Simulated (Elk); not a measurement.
# Hf in Elk: notebook

The runs below take Hf through single point, relaxation of the atoms, with PBE.

All numbers are computed with Elk 11.2.3 (patched build); they aren't measurements. Logs are shortened: lines on timing, memory, paths and dates and some standing lists are left out, and cuts for length are marked.

## (1) The cell of the first run

The cell holds a slab with vacuum, 5 atoms: a = 3.197 Å, b = 3.197 Å, c = 25.116 Å, α = 90.00°, β = 90.00°, γ = 120.00°.

## (2) Single point, PBE (the (0 0 1) slab of Hf, cut from the database cell, not relaxed)

elk.in reads:

```
tasks
  0
  33
  43
  53

xctype
  20

rgkmax
  8.0

gmaxvr
  14.0

lmaxapw
  9

lmaxo
  8

nrmtscf
  1.5

nempty
  8

epspot
  1e-06

epsengy
  1e-05

maxscl
  120

stype
  3

swidth
  0.001837466

tforce
  .true.

plot3d
  0 0 0
  1 0 0
  0 1 0
  0 0 1
  12 12 90

tshift
  .false.

sppath
  './'

avec
  6.04088471374 0.00000000000 0.00000000000
  -3.02044235686 5.23155962343 0.00000000000
  0.00000000000 0.00000000000 47.46160545565

atoms
  1
  'Hf.in'
  5
  0.3333333333 0.6666666666 0.2986191849   0.000 0.000 0.000
  0.6666666667 0.3333333334 0.3993095924   0.000 0.000 0.000
  0.3333333333 0.6666666666 0.5000000000   0.000 0.000 0.000
  0.6666666667 0.3333333334 0.6006904076   0.000 0.000 0.000
  0.3333333333 0.6666666666 0.7013808151   0.000 0.000 0.000

ngridk
  7 7 1
```

Hf.in reads:

```
 'Hf'                                       : spsymb
 'hafnium'                                  : spname
  -72.0000                                  : spzn
   325367.3659                              : spmass
  0.235702E-06    2.7800    52.7922    700    : rminsp, rmt, rmaxsp, nrmt
  21                                        : nstsp
   1   0   1   2.00000  T                   : nsp, lsp, ksp, occsp, spcore
   2   0   1   2.00000  T
   2   1   1   2.00000  T
   2   1   2   4.00000  T
   3   0   1   2.00000  T
   3   1   1   2.00000  T
   3   1   2   4.00000  T
   3   2   2   4.00000  T
   3   2   3   6.00000  T
   4   0   1   2.00000  T
   4   1   1   2.00000  T
   4   1   2   4.00000  T
   4   2   2   4.00000  T
   4   2   3   6.00000  T
   4   3   3   6.00000  F
   4   3   4   8.00000  F
   5   0   1   2.00000  F
   5   1   1   2.00000  F
   5   1   2   4.00000  F
   5   2   2   2.00000  F
   6   0   1   2.00000  F
   1                                        : apword
    0.1500   0  F                           : apwe0, apwdm, apwve
   0                                        : nlx
   7                                        : nlorb
   0   2                                    : lorbl, lorbord
    0.1500   0  F                           : lorbe0, lorbdm, lorbve
    0.1500   1  F
   1   2                                    : lorbl, lorbord
    0.1500   0  F                           : lorbe0, lorbdm, lorbve
    0.1500   1  F
   2   2                                    : lorbl, lorbord
    0.1500   0  F                           : lorbe0, lorbdm, lorbve
    0.1500   1  F
   3   2                                    : lorbl, lorbord
    0.1500   0  F                           : lorbe0, lorbdm, lorbve
    0.1500   1  F
   3   2                                    : lorbl, lorbord
    0.1500   0  F                           : lorbe0, lorbdm, lorbve
   -0.5852   0  T
   0   2                                    : lorbl, lorbord
    0.1500   0  F                           : lorbe0, lorbdm, lorbve
   -2.4529   0  T
   1   2                                    : lorbl, lorbord
    0.1500   0  F                           : lorbe0, lorbdm, lorbve
   -1.2221   0  T
```

Potentials or basis: APW+lo.

The run is started by

```sh
$ OMP_NUM_THREADS=8 elk
```

INFO.OUT:

```text
┌─────────────────────────┐
│ Elk code version 11.2.3 │
└─────────────────────────┘

All units are atomic (Hartree, Bohr, etc.)

┌─────────────────────────────────────────────────┐
│ Ground-state run starting from atomic densities │
└─────────────────────────────────────────────────┘

Lattice vectors :
   6.040884714       0.000000000       0.000000000
  -3.020442357       5.231559623       0.000000000
   0.000000000       0.000000000       47.46160546

Reciprocal lattice vectors :
   1.040110117      0.6005078561      -0.000000000
   0.000000000       1.201015712       0.000000000
   0.000000000      -0.000000000      0.1323845927

Unit cell volume      :    1499.940914
Brillouin zone volume :   0.1653733231

Muffin-tin inner radius fraction :   0.1000000000E-01

Nuclei treated as point charges

Species : 1 (Hf)
 parameters loaded from : Hf.in
 name : hafnium
 nuclear charge    :   -72.00000000
 electronic charge :    72.00000000
 atomic mass :    325367.3659
 muffin-tin radius :    2.780000000
 number of radial points in muffin-tin :   1049
 inner part over the whole radius :   0.9872201675E-02
 number on inner part of muffin-tin    :    759
 approximate nuclear radius :   0.1000320365E-03
 number of mesh points to nuclear radius :    406
 atomic positions (lattice), magnetic fields (Cartesian) :
  1 :   0.33333333  0.66666667  0.29861918    0.00000000  0.00000000  0.00000000
  2 :   0.66666667  0.33333333  0.39930959    0.00000000  0.00000000  0.00000000
  3 :   0.33333333  0.66666667  0.50000000    0.00000000  0.00000000  0.00000000
  4 :   0.66666667  0.33333333  0.60069041    0.00000000  0.00000000  0.00000000
  5 :   0.33333333  0.66666667  0.70138082    0.00000000  0.00000000  0.00000000

Total number of atoms per unit cell :    5
Total muffin-tin volume :    449.9797824
 ratio of muffin-tin to unit cell volume :   0.2999983387

Spin treatment :
 spin-unpolarised

Number of Bravais lattice symmetries :   24
Number of crystal symmetries         :   12
Crystal has no inversion symmetry
Complex Hermitian eigensolver will be used

k-point grid :      7     7     1
k-point offset :    0.000000000       0.000000000       0.000000000
k-point set is reduced with full crystal symmetry group
Total number of k-points :       12

Muffin-tin radius times maximum |G+k| :    8.000000000
 using average radius
Maximum |G+k| for APW functions       :    2.877697842
Maximum (1/2)|G+k|²                   :    4.140572434
Maximum |G| for potential and density :    14.00000000
Constant for pseudocharge density :   10
 order of it for each species :   17
 order of it for pair densities of each species (exact exchange by exxq0 0: 19) :   13
Radial integration step length :    1

G-vector grid sizes :     27    27   216
Number of G-vectors :    69781

Maximum angular momentum used for
 APW functions            :    9
 outer part of muffin-tin :    8
 inner part of muffin-tin :    2

Total nuclear charge    :   -360.0000000
Total core charge       :    230.0000000
Total valence charge    :    130.0000000
Total excess charge     :    0.000000000
Total electronic charge :    360.0000000

Effective Wigner radius, rₛ :   0.9982232490

Number of empty states         :     40
Total number of valence states :    106
Total number of core states    :    230

Third-order local-orbitals added for an l without core states : T
Total number of local-orbitals :    170

Exchange-correlation functional :     20     0     0
 Perdew-Burke-Ernzerhof, Phys. Rev. Lett. 77, 3865 (1996)
 gradient requirement :    1
 generalised gradient approximation (GGA)
[... 18 lines left out ...]

Energies :
 Fermi                       :    -0.12163992015774E-01
 sum of occupied eigenvalues :     -46274.502842689
 electron kinetic            :      84417.996161203
 core electron kinetic       :      81748.297618296
 Coulomb                     :     -158368.51166642
 Coulomb potential           :     -128379.73551095
 nuclear-nuclear             :      19126.239892796
 electron-nuclear            :     -226684.42850513
 Madelung                    :     -94178.643910949
 xc potential                :     -2312.7634929434
 exchange                    :     -1527.0545606209
 correlation                 :     -21.653912984250
 electron entropic           :    -0.26136488642929E-02
 total energy                :     -75499.226592474

Density of states at Fermi energy :    246.6723322
 (states/Hartree/unit cell)

Estimated indirect band gap :   0.3392022887E-03
 from k-point 8 to k-point 8
Estimated direct band gap   :   0.3392022887E-03
 at k-point 8

Charges :
 core                        :    230.0000000
 valence                     :    130.0000000
 interstitial                :    8.363485521
 muffin-tins (core leakage)
  species : 1 (Hf)
   atom 1                    :    69.73001753     ( -0.6844774845E-06)
   atom 2                    :    70.70240327     ( -0.6772534888E-06)
   atom 3                    :    70.77167289     ( -0.6772073604E-06)
   atom 4                    :    70.70240327     ( -0.6772534888E-06)
   atom 5                    :    69.73001753     ( -0.6844774845E-06)
 total in muffin-tins        :    351.6365145
 total calculated charge     :    359.9997909
 total charge                :    360.0000000
 error                       :   0.2090639151E-03

┌─────────────────┐
│ Loop number : 2 │
└─────────────────┘

Energies :
 Fermi                       :    -0.48410939328799E-02
 sum of occupied eigenvalues :     -46271.879538417
 electron kinetic            :      84416.444430815
 core electron kinetic       :      81745.839259739
 Coulomb                     :     -158370.08459878
 Coulomb potential           :     -128492.32208237
 nuclear-nuclear             :      19126.239892796
 electron-nuclear            :     -226574.91889205
 Madelung                    :     -94123.923557595
 xc potential                :     -2196.0018868585
 exchange                    :     -1527.0241973719
 correlation                 :     -21.647690534054
 electron entropic           :    -0.22157545741727E-02
 total energy                :     -75502.314271627

Density of states at Fermi energy :    190.3264282
 (states/Hartree/unit cell)

Estimated indirect band gap :   0.1504747432E-02
 from k-point 3 to k-point 1
Estimated direct band gap   :   0.5463112478E-02
 at k-point 1

Charges :
 core                        :    230.0000000
 valence                     :    130.0000000
 interstitial                :    8.446585760
 muffin-tins (core leakage)
  species : 1 (Hf)
   atom 1                    :    69.95733880     ( -0.6852212735E-06)
   atom 2                    :    70.57222910     ( -0.6775948691E-06)
   atom 3                    :    70.49427843     ( -0.6775060015E-06)
   atom 4                    :    70.57222910     ( -0.6775948691E-06)
   atom 5                    :    69.95733880     ( -0.6852212735E-06)
 total in muffin-tins        :    351.5534142
 total calculated charge     :    359.9998041
 total charge                :    360.0000000
 error                       :   0.1959453802E-03

RMS change in Kohn-Sham potential (target) :   0.4525357888     (  0.1000000000E-05)
Absolute change in total energy (target)   :    3.087679153     (  0.1000000000E-04)

[... 23 loops left out; their totals and residuals stand in TOTENERGY.OUT and RMSDVS.OUT ...]

┌──────────────────┐
│ Loop number : 26 │
└──────────────────┘

Energies :
 Fermi                       :     0.91281066346445E-01
 sum of occupied eigenvalues :     -46251.771525060
 electron kinetic            :      84444.716990651
 core electron kinetic       :      81749.212929615
 Coulomb                     :     -158384.36837194
 Coulomb potential           :     -128669.58189969
 nuclear-nuclear             :      19126.239892796
 electron-nuclear            :     -226425.96764541
 Madelung                    :     -94049.577422096
 xc potential                :     -2026.9066160208
 exchange                    :     -1527.8040175401
 correlation                 :     -21.638321904372
 electron entropic           :    -0.19966463656740E-02
 total energy                :     -75489.095717381

Density of states at Fermi energy :    178.4483573
 (states/Hartree/unit cell)

Estimated indirect band gap :   0.2078729373E-02
 from k-point 3 to k-point 2
Estimated direct band gap   :   0.4900869079E-02
 at k-point 1

Charges :
 core                        :    230.0000000
 valence                     :    130.0000000
 interstitial                :    8.364496275
 muffin-tins (core leakage)
  species : 1 (Hf)
   atom 1                    :    70.23704220     ( -0.7026701780E-06)
   atom 2                    :    70.38397266     ( -0.6989053603E-06)
   atom 3                    :    70.39347399     ( -0.6986273462E-06)
   atom 4                    :    70.38397266     ( -0.6989053603E-06)
   atom 5                    :    70.23704220     ( -0.7026701780E-06)
 total in muffin-tins        :    351.6355037
 total calculated charge     :    359.9997907
 total charge                :    360.0000000
 error                       :   0.2092960623E-03

RMS change in Kohn-Sham potential (target) :   0.1802157800E-07 (  0.1000000000E-05)
Absolute change in total energy (target)   :   0.6777903764E-05 (  0.1000000000E-04)

Convergence targets achieved

┌──────────────────┐
│ Loop number : 27 │
└──────────────────┘

Energies :
 Fermi                       :     0.91281065564965E-01
 sum of occupied eigenvalues :     -46251.771525418
 electron kinetic            :      84444.716989386
 core electron kinetic       :      81749.212928725
 Coulomb                     :     -158384.36837171
 Coulomb potential           :     -128669.58189498
 nuclear-nuclear             :      19126.239892796
 electron-nuclear            :     -226425.96764965
 Madelung                    :     -94049.577424216
 xc potential                :     -2026.9066198245
 exchange                    :     -1527.8040175457
 correlation                 :     -21.638321904912
 electron entropic           :    -0.19966462654981E-02
 total energy                :     -75489.095718417

Density of states at Fermi energy :    178.4483466
 (states/Hartree/unit cell)

Estimated indirect band gap :   0.2078729951E-02
 from k-point 3 to k-point 2
Estimated direct band gap   :   0.4900869205E-02
 at k-point 1

Charges :
 core                        :    230.0000000
 valence                     :    130.0000000
 interstitial                :    8.364496252
 muffin-tins (core leakage)
  species : 1 (Hf)
   atom 1                    :    70.23704221     ( -0.7026690412E-06)
   atom 2                    :    70.38397269     ( -0.6989050760E-06)
   atom 3                    :    70.39347394     ( -0.6986269057E-06)
   atom 4                    :    70.38397269     ( -0.6989050760E-06)
   atom 5                    :    70.23704221     ( -0.7026690412E-06)
 total in muffin-tins        :    351.6355037
 total calculated charge     :    359.9997907
 total charge                :    360.0000000
 error                       :   0.2092960651E-03

┌──────────────────────────────┐
│ Self-consistent loop stopped │
└──────────────────────────────┘

Wrote STATE.OUT

Warning : forces can be off the total's slope at a low rgkmax or by a GGA

Forces :
 species :    1 (Hf)
  atom :    1
   Hellmann-Feynman          :    -0.00000000    0.00000000   -0.59892367
   IBS                       :     0.00000000   -0.00000000    0.61029259
   total force               :     0.00000000   -0.00000000    0.01136893
   total magnitude           :     0.01136893
  atom :    2
   Hellmann-Feynman          :     0.00000000    0.00000000   -0.08054118
   IBS                       :    -0.00000000   -0.00000000    0.06495192
   total force               :    -0.00000000   -0.00000000   -0.01558926
   total magnitude           :     0.01558926
  atom :    3
   Hellmann-Feynman          :     0.00000000    0.00000000   -0.00000000
   IBS                       :     0.00000000   -0.00000000   -0.00000000
   total force               :     0.00000000    0.00000000   -0.00000000
   total magnitude           :     0.00000000
  atom :    4
   Hellmann-Feynman          :     0.00000000   -0.00000000    0.08054118
   IBS                       :    -0.00000000    0.00000000   -0.06495192
   total force               :    -0.00000000    0.00000000    0.01558926
   total magnitude           :     0.01558926
  atom :    5
   Hellmann-Feynman          :    -0.00000000    0.00000000    0.59892367
   IBS                       :     0.00000000   -0.00000000   -0.61029259
   total force               :     0.00000000   -0.00000000   -0.01136893
   total magnitude           :     0.01136893
```

Wall time 77 s (8 threads of Arm Neoverse V2, shared host); peak memory 0.75 GiB.

What came out:

```yaml
Free_energy: -2054162.9410 eV
Largest_force: 0.802 eV/Å
Band_gap_on_the_k_mesh: none (metal or under the smearing width)
Work_function: 4.38 eV
Density_of_states_at_the_Fermi_level: 6.56 states/eV per cell
```

Forces on the atoms (eV/Å):
```
Hf   0.000  0.000  0.585
Hf   0.000  0.000 -0.802
Hf   0.000  0.000  0.000
Hf   0.000  0.000  0.802
Hf   0.000  0.000 -0.585
```

Levels at points of the mesh, in eV from the Fermi level:
| k point | band 63 | band 64 | band 65 | band 66 | band 67 | band 68 |
| --- | --- | --- | --- | --- | --- | --- |
| (0.00, 0.00, 0.00) | 0.29 | 0.54 | 0.78 | 1.12 | 1.12 | 1.13 |

Caveat: levels beside a vacuum are less certain in this program; with lmaxo under 10 this program's forces and energies of distorted or low-symmetry cells aren't converged; forces at this basis size can be off by some per cent.

[end of part 1 of 2]
